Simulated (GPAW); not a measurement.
# PrO2 (Fm-3m) in GPAW: further runs, part 3 of 3

GPAW 26.7.0. The steps go on from the part before.

### 4 Equation of state, PBE+D3, collinear spin, ferromagnetic start

Contents of run.py:

```python
from ase.calculators.mixing import SumCalculator
from ase.eos import EquationOfState
from ase.io import Trajectory
from ase.spacegroup import crystal
from ase.units import GPa
from dftd3.ase import DFTD3
from gpaw import GPAW, PW

# Pr 4a
# O 8c
atoms = crystal(['Pr', 'O'],
                basis=[[0.0, 0.0, 0.0],
                       [0.25, 0.25, 0.75]],
                spacegroup=225, setting=1,  # Fm-3m
                cellpar=[5.381, 5.381, 5.381, 90.0, 90.0, 90.0],
                primitive_cell=True)
atoms.set_initial_magnetic_moments([2.0, 0.0, 0.0])

traj = Trajectory('eos.traj', 'w')
volumes, energies = [], []
for x in [0.94, 0.96, 0.98, 1.0, 1.02, 1.04, 1.06]:
    a = atoms.copy()
    a.set_cell(atoms.cell * x**(1 / 3), scale_atoms=True)
    calc = GPAW(mode=PW(800),
                xc='PBE',
                kpts={'size': (6, 6, 6), 'gamma': True},
                occupations={'name': 'fermi-dirac', 'width': 0.05},
                nbands=27,
                convergence={'density': 1e-05, 'energy': 1e-05},
                maxiter=150,
                txt=f'eos-{x:.2f}.txt')
    a.calc = SumCalculator([calc, DFTD3(method='pbe', damping='d3zero')])
    energies.append(a.get_potential_energy())
    volumes.append(a.get_volume())
    p = -a.get_stress()[:3].mean() / GPa
    calc.write(f'eos-{x:.2f}.gpw')
    traj.write(a)
    print(f'{x:.2f} {volumes[-1]:10.4f} A^3 {energies[-1]:14.6f} eV {p:9.3f} GPa', flush=True)

v0, e0, B = EquationOfState(volumes, energies, eos='birchmurnaghan').fit()
print(f'V0 = {v0:.4f} A^3, E0 = {e0:.6f} eV, B0 = {B / GPa:.2f} GPa')
```

Potentials or basis: GPAW PAW data sets (gpaw-data 1.2.1), pw.

The run is started by

```bash
OMP_NUM_THREADS=1 python run.py
```

Log:

```text
__  _  _
 | _ |_)|_||  |
 |__||  | ||/\| - 26.7.0

Input parameters:
  mode=PW(ecut=800.0),
  convergence={'density': 1e-05, 'energy': 1e-05},
  kpts=MonkhorstPack(size=(6, 6, 6), gamma=True),
  maxiter=150,
  nbands=27,
  occupations=Occupations(name='fermi-dirac', width=0.05),
  xc=XC(name='PBE')

Diagonalizing LCAO Hamiltonian
Converting LCAO to pw mode

                    O

           O

       Pr

Atoms  # Å, Bohr magnetons
|   | symbol |        x |        y |        z |    initial magnetic moments |
|---|--------|----------|----------|----------|-----------------------------|
| 0 |     Pr | 0.000000 | 0.000000 | 0.000000 | ( 0.0000,  0.0000,  2.0000) |
| 1 |      O | 3.981206 | 3.981206 | 3.981206 | ( 0.0000,  0.0000,  0.0000) |
| 2 |      O | 1.327069 | 1.327069 | 1.327069 | ( 0.0000,  0.0000,  0.0000) |

Unit cell  # Å
| periodic |        x |        y |        z |  lengths |    angles |
|----------|----------|----------|----------|----------|-----------|
|      yes | 0.000000 | 2.654137 | 2.654137 | 3.753517 | 60.000000 |
|      yes | 2.654137 | 0.000000 | 2.654137 | 3.753517 | 60.000000 |
|      yes | 2.654137 | 2.654137 | 0.000000 | 3.753517 | 60.000000 |

Number of symmetries: 48
Symmetry operations  # r_c * U_cc + t_c -> r_c
|    | kind |            matrix            |
|----|------|------------------------------|
|  0 |  σ   |  1, 0, 0,  1, 0,-1,  1,-1, 0 |
|  1 |  C2  |  1, 0, 0,  1,-1, 0,  1, 0,-1 |
|  2 |  E   |  1, 0, 0,  0, 1, 0,  0, 0, 1 |
|  3 |  σ   |  1, 0, 0,  0, 0, 1,  0, 1, 0 |
|  4 |  C4  |  1, 0,-1,  1, 0, 0,  1,-1, 0 |
|  5 |  S6  |  1, 0,-1,  1,-1, 0,  1, 0, 0 |
|  6 |  σ   |  1, 0,-1,  0, 1,-1,  0, 0,-1 |
|  7 |  C3  |  1, 0,-1,  0, 0,-1,  0, 1,-1 |
|  8 |  S6  |  1,-1, 0,  1, 0, 0,  1, 0,-1 |
|  9 |  C4  |  1,-1, 0,  1, 0,-1,  1, 0, 0 |
| 10 |  C3  |  1,-1, 0,  0,-1, 1,  0,-1, 0 |
| 11 |  σ   |  1,-1, 0,  0,-1, 0,  0,-1, 1 |
| 12 |  σ   |  0, 1, 0,  1, 0, 0,  0, 0, 1 |
| 13 |  C4  |  0, 1, 0,  0, 1,-1, -1, 1, 0 |
| 14 |  C3  |  0, 1, 0,  0, 0, 1,  1, 0, 0 |
| 15 |  S6  |  0, 1, 0, -1, 1, 0,  0, 1,-1 |
| 16 |  C2  |  0, 1,-1,  1, 0,-1,  0, 0,-1 |
| 17 |  σ   |  0, 1,-1,  0, 1, 0, -1, 1, 0 |
| 18 |  S4  |  0, 1,-1,  0, 0,-1,  1, 0,-1 |
| 19 |  C4  |  0, 1,-1, -1, 1, 0,  0, 1, 0 |
| 20 |  C3  |  0, 0, 1,  1, 0, 0,  0, 1, 0 |
| 21 |  σ   |  0, 0, 1,  0, 1, 0,  1, 0, 0 |
| 22 |  S6  |  0, 0, 1,  0,-1, 1, -1, 0, 1 |
| 23 |  C4  |  0, 0, 1, -1, 0, 1,  0,-1, 1 |
| 24 |  S4  |  0, 0,-1,  1, 0,-1,  0, 1,-1 |
| 25 |  C3  |  0, 0,-1,  0, 1,-1,  1, 0,-1 |
| 26 |  C2  |  0, 0,-1,  0,-1, 0, -1, 0, 0 |
| 27 |  S6  |  0, 0,-1, -1, 0, 0,  0,-1, 0 |
| 28 |  S4  |  0,-1, 1,  1,-1, 0,  0,-1, 0 |
| 29 |  C4  |  0,-1, 1,  0, 0, 1, -1, 0, 1 |
| 30 |  C2  |  0,-1, 1,  0,-1, 0,  1,-1, 0 |
| 31 |  σ   |  0,-1, 1, -1, 0, 1,  0, 0, 1 |
| 32 |  C3  |  0,-1, 0,  1,-1, 0,  0,-1, 1 |
| 33 |  S6  |  0,-1, 0,  0, 0,-1, -1, 0, 0 |
| 34 |  S4  |  0,-1, 0,  0,-1, 1,  1,-1, 0 |
| 35 |  C2  |  0,-1, 0, -1, 0, 0,  0, 0,-1 |
| 36 |  C2  | -1, 1, 0,  0, 1, 0,  0, 1,-1 |
| 37 |  S6  | -1, 1, 0,  0, 1,-1,  0, 1, 0 |
| 38 |  S4  | -1, 1, 0, -1, 0, 1, -1, 0, 0 |
| 39 |  C3  | -1, 1, 0, -1, 0, 0, -1, 0, 1 |
| 40 |  S6  | -1, 0, 1,  0, 0, 1,  0,-1, 1 |
| 41 |  C2  | -1, 0, 1,  0,-1, 1,  0, 0, 1 |
| 42 |  C3  | -1, 0, 1, -1, 1, 0, -1, 0, 0 |
| 43 |  S4  | -1, 0, 1, -1, 0, 0, -1, 1, 0 |
| 44 |  C2  | -1, 0, 0,  0, 0,-1,  0,-1, 0 |
| 45 |  i   | -1, 0, 0,  0,-1, 0,  0, 0,-1 |
| 46 |  σ   | -1, 0, 0, -1, 1, 0, -1, 0, 1 |
| 47 |  C2  | -1, 0, 0, -1, 0, 1, -1, 1, 0 |

BZ-sampling:
  Number of BZ points: 216
  Number of IBZ points: 16

  Monkhorst-Pack size: [6, 6, 6]
  Monkhorst-Pack shift: [0.08333333333333333, 0.08333333333333333, 0.08333333333333333]

K-points  # in reciprocal-cell coordinates
|     |                                coordinates |     weight |
|-----|--------------------------------------------|------------|
|   0 | (  0.00000000,   0.00000000,   0.00000000) | 0.00462963 |
|   1 | (  0.16666667,   0.16666667,   0.00000000) | 0.02777778 |
|   2 | (  0.16666667,   0.16666667,   0.16666667) | 0.03703704 |
|   3 | (  0.33333333,   0.16666667,   0.16666667) | 0.05555556 |
|   4 | (  0.33333333,   0.33333333,  -0.33333333) | 0.05555556 |
|   5 | (  0.33333333,   0.33333333,   0.00000000) | 0.02777778 |
|   6 | (  0.33333333,   0.33333333,   0.16666667) | 0.11111111 |
|   7 | (  0.33333333,   0.33333333,   0.33333333) | 0.03703704 |
|   8 | (  0.50000000,   0.33333333,  -0.33333333) | 0.11111111 |
|   9 | (  0.50000000,   0.33333333,  -0.16666667) | 0.05555556 |
| ... |                                            |            |
|  15 | (  0.50000000,   0.50000000,   0.50000000) | 0.01851852 |

Plane wave coefficients: 1948
Cutoff: 800.0 eV

Spin-components: 2 (collinear spins)
Bands:           27
Projectors:      18
Spin-degeneracy: 1
Datatype:        complex128

Parallelization:
  kpt:    1
  domain: 1
  band:   1

Density:
  Valence electrons: 25.0
  Components: 2
  Grid points: [25 25 25]
  Charge: 0.0  # |e|

Potential:
  Grid points: [25 25 25]

species:
  Pr:
    name:    Praseodymium
    Z:       59.0
    valence: 13
    core:    46
    charge:  0.0  # [|e|]
    compensation charges:
      type: gauss
      rc: 0.35  # [Å]
      lmax: 2
    cutoffs:
      filter: 1.17  # [Å]
      core: 2.12  # [Å]
    projectors
    | kind |    occ | energy [eV] | rcut [Å] |
    |------|--------|-------------|----------|
    |   5s |  2.000 |     -39.028 |    1.164 |
    |   6s |  2.000 |      -3.462 |    1.164 |
    |   5p |  6.000 |     -21.474 |    1.164 |
    |   6p |  0.000 |      -1.245 |    1.164 |
    |   5d |  0.000 |      -2.024 |    1.164 |
    |   4f |  3.000 |      -1.247 |    1.164 |
    |    d |        |      25.188 |    1.164 |
    |    f |        |      25.964 |    1.164 |

    Using partial waves for Pr as LCAO basis

  O:
    name:    Oxygen
    Z:       8.0
    valence: 6
    core:    2
    charge:  0.0  # [|e|]
    compensation charges:
      type: gauss
      rc: 0.21  # [Å]
      lmax: 2
    cutoffs:
      filter: 1.17  # [Å]
      core: 0.83  # [Å]
    projectors
    | kind |    occ | energy [eV] | rcut [Å] |
    |------|--------|-------------|----------|
    |   2s |  2.000 |     -23.961 |    0.688 |
    |   2p |  4.000 |      -9.029 |    0.598 |
    |    s |        |       3.251 |    0.688 |
    |    p |        |      18.182 |    0.598 |
    |    d |        |       0.000 |    0.619 |

    Using partial waves for O as LCAO basis

Reference energy: -255441.251791  # eV

eigensolver:
  PPCG
  Converge bands: occupied
  niter=2

density mixing:
  MSR1-Mixer
  Pratt-step length: 0.05
  Maximum mixing coefficient: 0.75
  Old densities: 10
  SVD Regularization: 0.005
  Good broyden scale: 1.0
  Trust region scale: 1.0
  Backstep threshold: 4.0
  History deletion threshold: 6.0
  Fourier metric: weight=20.0, sigma=0.015

occupation numbers:
  Fermi-Dirac:
    width: 0.0500  # eV

poisson solver:
  ecut: 6400.0  # eV

xc functional:
  name: PBE with 2 nearest neighbor stencil

convergence criteria:
- Maximum integral of absolute [dens]ity change: 1e-05 electrons / valence electron
- Maximum [total energy] change in last 3 cyles: 1e-05 eV / valence electron
- Maximum integral of absolute [eigenst]ate change: 4e-08 eV^2 / valence electron
maximum number of iterations: 150

SCF iterations
|iter     | |      energy | eigst |  dens |  magmom |
|---------|-|-------------|-------|-------|---------|
|iter:   1| |  -40.715999 | +0.18 |       |  +2.0014|
|iter:   2| |  -34.629153 | -1.58 | -0.55 |  +1.9107|
|iter:   3| |  -51.779063 | +0.61 | -0.61 |  +1.2964|
|iter:   4| |  -26.954444 | -0.36 | -0.10 |  +1.2316|
|iter:   5| |  -26.061345 | -2.19 | -1.01 |  +1.1500|
|iter:   6| |  -25.386821 | -1.81 | -1.15 |  +1.0436|
|iter:   7| |  -25.126846 | -2.46 | -1.38 |  +1.0252|
|iter:   8| |  -25.106851 | -3.43 | -1.59 |  +1.0163|
|iter:   9| |  -25.014361 | -2.81 | -1.63 |  +1.0094|
|iter:  10| |  -24.994329 | -3.05 | -1.94 |  +1.0014|
|iter:  11| |  -24.994203 | -4.53 | -2.48 |  +0.9983|
|iter:  12| |  -24.994432c| -5.32 | -2.78 |  +0.9977|
|iter:  13| |  -24.994342c| -6.07 | -2.99 |  +0.9986|
|iter:  14| |  -24.994356c| -5.74 | -3.36 |  +0.9996|
|iter:  15| |  -24.994354c| -7.45c| -3.93 |  +0.9998|
|iter:  16| |  -24.994356c| -8.07c| -4.26 |  +1.0000|
|iter:  17| |  -24.994356c| -8.42c| -5.11c|  +1.0000|

Converged in 17 steps
Energy contributions relative to reference atoms: (reference = -255441.251791)

Energy contributions:
  Kinetic:         -65.337265
  Coulomb:          46.778226
  Zero:              4.815336
  External:          0.000000
  Xc:              -11.212494
  Entropy:          -0.076321
  Spinorbit:         0.000000
  ----------------------------
  Free energy:     -25.032516
  Extrapolated:    -24.994356

dipole moment: (-34.341666, -34.341666, -34.341666)  # |e|*Ang

Total magnetic moment: (0.000000, 0.000000, 1.000015)

Local magnetic moments
|        x |        y |         z |
|----------|----------|-----------|
| 0.000000 | 0.000000 |  1.135249 |  # Pr   0
| 0.000000 | 0.000000 | -0.065963 |  # O    1
| 0.000000 | 0.000000 | -0.065963 |  # O    2

Fermi level: 10.559
Eigenvalues  # (at kpt = [0.000, 0.000, 0.000])
| band index |      eig [eV] | occ [0-1] |      eig [eV] | occ [0-1] |
|------------|---------------|-----------|---------------|-----------|
|          0 |       -24.873 |     1.000 |       -24.333 |     1.000 |
|        ... |               |           |               |           |
|          4 |        -6.075 |     1.000 |        -5.659 |     1.000 |
|          5 |        -6.075 |     1.000 |        -5.659 |     1.000 |
|          6 |         5.025 |     1.000 |         4.955 |     1.000 |
|          7 |         5.025 |     1.000 |         4.955 |     1.000 |
|          8 |         5.025 |     1.000 |         4.955 |     1.000 |
|          9 |         8.376 |     1.000 |         8.450 |     1.000 |
[... 8 lines left out ...]
|         18 |        11.550 |     0.000 |        12.237 |     0.000 |
|         19 |        15.364 |     0.000 |        15.595 |     0.000 |
|        ... |               |           |               |           |
|         26 |        25.538 |     0.000 |        25.647 |     0.000 |

No gap
No difference between direct/indirect transitions

Stress tensor  # eV/Ang^3
|         x |         y |         z |
|-----------|-----------|-----------|
| -0.087453 | -0.000000 | -0.000000 |
| -0.000000 | -0.087453 |  0.000000 |
| -0.000000 |  0.000000 | -0.087453 |

# Writing to eos-0.96.gpw (mode='')
```

Run time: 5.7 min. Hardware: 1 thread of Intel Xeon Platinum 8488C (Sapphire Rapids), shared host; peak memory 0.57 GiB.

What came out:

```
Equilibrium volume                      : 13.20 Å³/atom
Bulk modulus                            : 171 GPa
Pressure derivative of the bulk modulus : 4.6
```

Energy against volume, from the lowest point:
```csv
volume (Å³/atom),energy (meV/atom)
12.205,45.92
12.465,24.03
12.724,9.56
12.984,1.80
13.244,0.00
13.503,3.54
13.763,11.91
```

Caveat: one-centre terms of the f shell are cut off; the magnetic or orbital state may not be the lowest; spin-orbit coupling is left out, which moves the levels of the heavy elements; without U or exact exchange the f levels are misplaced, which can close gaps and shift moments and volumes. Zero-point motion and thermal expansion aren't in these numbers.

### 5 Overview

| task | level | spin | U | band path | band points | spin axis theta (degrees) | spin axis phi (degrees) | soc after scf | pressure (GPa) | moment (μB) |
| --- | --- | --- | --- | --- | --- | --- | --- | --- | --- | --- |
| band structure | PBE+U | collinear, ferromagnetic start | Pr f U = 6 eV | GXWKGLUWLK,UX | 80 | - | - | - | 11.4 | 1.00 |
| band structure | PBE | collinear, ferromagnetic start, SOC | - | GXWKGLUWLK,UX | 100 | 0 | 0 | second variation | 5.5 | 1.00 |
| equation of state | PBE+D3 | collinear, ferromagnetic start | - | - | - | - | - | - | - | - |

Alike in all rows: potentials or basis GPAW PAW data sets (gpaw-data 1.2.1), pw; cell as given; k mesh 6 × 6 × 6; cutoff (eV) 800; smearing fermi-dirac 0.05 eV.

Caveats: one-centre terms of the f shell are cut off; the magnetic or orbital state may not be the lowest; spin-orbit coupling is left out, which moves the levels of the heavy elements (some runs); without U or exact exchange the f levels are misplaced, which can close gaps and shift moments and volumes (some runs); spin-orbit coupling was added after a scalar SCF, so levels and gaps hold it while energy, forces, pressure and moments don't (some runs); this program's spin-orbit splittings come out too wide for heavy elements (some runs).

Total energies depend on the potentials used, so only differences within one code and one set of settings carry meaning.

### 6 Comparison with measurements

Step 2. Measured gap of PrO2: 2 eV (optical; powder; “Strengths of covalent bonds in LnO2 determined from O K-edge XANES spectra using a Hubbard model”, 2023, pmc:10646950). This calculation gives 0.00 eV (-2.00 eV). So large a miss can be the level of theory's own, or it may mean another phase, state or a wrong row. Spin-orbit coupling on Pr is left out. The value is that of PBE+U, without temperature or zero-point motion. The run's magnetic order (collinear spin, ferromagnetic start) needn't be the measured crystal's.

Step 3. Against the measured gap of PrO2, 2 eV (optical; powder; “Strengths of covalent bonds in LnO2 determined from O K-edge XANES spectra using a Hubbard model”, 2023, pmc:10646950), the calculated 0.00 eV is off by -2.00 eV. So large a miss can be the level of theory's own, or it may mean another phase, state or a wrong row. The value is that of PBE, without temperature or zero-point motion. Semilocal functionals fall short of measured gaps as a rule. The run's magnetic order (collinear spin, ferromagnetic start, spin-orbit coupling) needn't be the measured crystal's.
